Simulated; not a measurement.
# TaRu: properties at the relaxed cell

The task here is to estimate one member of a computed series from the others.

Method: DFT PBEsol, scalar-relativistic, plane waves, PAW.

2 further runs of the same task are left out: 2 set aside as unsound or not needed.

**Starting point**

It takes space group Pm-3m (No. 221, cubic). Conventional cell: a = 3.140 Å, b = 3.140 Å, c = 3.140 Å, α = 90.00°, β = 90.00°, γ = 90.00°. Ta (site symmetry m-3m) is surrounded by 8 Ru at 2.72 Å. Ru (site symmetry m-3m) is surrounded by 8 Ta at 2.72 Å.

Coordinates:

```
CELL_PARAMETERS angstrom
3.13981 0.00000 0.00000
0.00000 3.13981 0.00000
0.00000 0.00000 3.13981
ATOMIC_POSITIONS crystal
Ta 0.50000 0.50000 0.50000
Ru 0.00000 0.00000 0.00000
```

It is the result of an earlier relaxation at this level (volume 15.48 Å³/atom; gap on the mesh: none (metal)).

The first run:

Contents of input.yaml:

```yaml
crystal:
  lattice:
    - [3.1398067985, 0.0, 0.0]
    - [0.0, 3.1398067985, 0.0]
    - [0.0, 0.0, 3.1398067985]
  atoms:
    - { symbol: Ta, position: [0.5, 0.5, 0.5] }
    - { symbol: Ru, position: [0.0, 0.0, 0.0] }
basis:
  ecutwfc: 420
kpoints:
  mp_grid: { grid: [14, 14, 14] }
  band_path:
    path:
      - [[0.0, 0.0, 0.0], [0.0, 0.5, 0.0], [0.5, 0.5, 0.0], [0.0, 0.0, 0.0], [0.5, 0.5, 0.5], [0.0, 0.5, 0.0]]
      - [[0.5, 0.5, 0.5], [0.5, 0.5, 0.0]]
    npoints: 14
hamiltonian:
  xc: pbesol
scf:
  occupations: { method: gaussian, width: 0.1 }
  n_extra_bands: 6
output:
  forces: true
  stress: true
  eigenvalues: true
  populations: true
  dos: { projected: true, de: 0.02, nscf_kmesh: { grid: [21, 21, 21] } }
  bader: true
  write_density: true
  write_potential: true
  elf: true
  volumetric_format: npy
```

On the command line:

```console
$ dft run input.yaml --threads 1 --pin off --max-ram 2560MiB --backend cpu --events-out ev --progress --plain --runs-dir out
```

Among the steps run: Electronic structure at the relaxed geometry; The cell as listed, for comparison; Volume × 0.97; The cell scaled to 1.03 of its volume; The cell scaled to 0.94 of its volume; Volume × 1.06; Point at V/V0 = 0.91; Volume × 1.10; Point at V/V0 = 0.88.

One of the session's tables, all rows but one given; the rest of the session is left out.

It belongs to the step «Equation of state». 

| volume (Å³/atom) | energy above the lowest point (meV/atom) | pressure (GPa) |
| --- | --- | --- |
| 13.620 | 234.3 | 45.38 |
| 14.084 | 124.2 | 31.16 |
| 14.548 | 52.1 | 19.07 |
| 15.012 | ? | ? |
| 15.477 | 0.0 | 0.00 |
| 15.941 | 11.3 | -7.53 |
| 16.405 | 42.8 | -13.96 |
| 17.024 | 111.2 | -21.07 |

Estimate the missing values for volume (Å³/atom) = 15.012.

Worked estimate for «energy above the lowest point (meV/atom)». A straight line through the neighbours (14.548, 52.1) and (15.477, 0.0) gives 52.1 + (0.0 − 52.1) × (15.012 − 14.548) / (15.477 − 14.548) = 26.1; a parabola fitted to 4 rows on both sides gives 12.2.

As computed: energy above the lowest point (meV/atom): 12.3; pressure (GPa): 8.79. In «energy above the lowest point (meV/atom)» the line misses by +13.8 and the parabola by -0.1.

Wall-clock times with 2 atoms in the input, where recorded: PBEsol single point (9 runs), 1.8 to 19 s each; PBEsol cell relaxation, 7.7 s. They ran on one thread of Intel Xeon 6975P-C (Granite Rapids). This isn't a like-for-like benchmark. The hosts were shared, so the times are rough. The program was a development build.
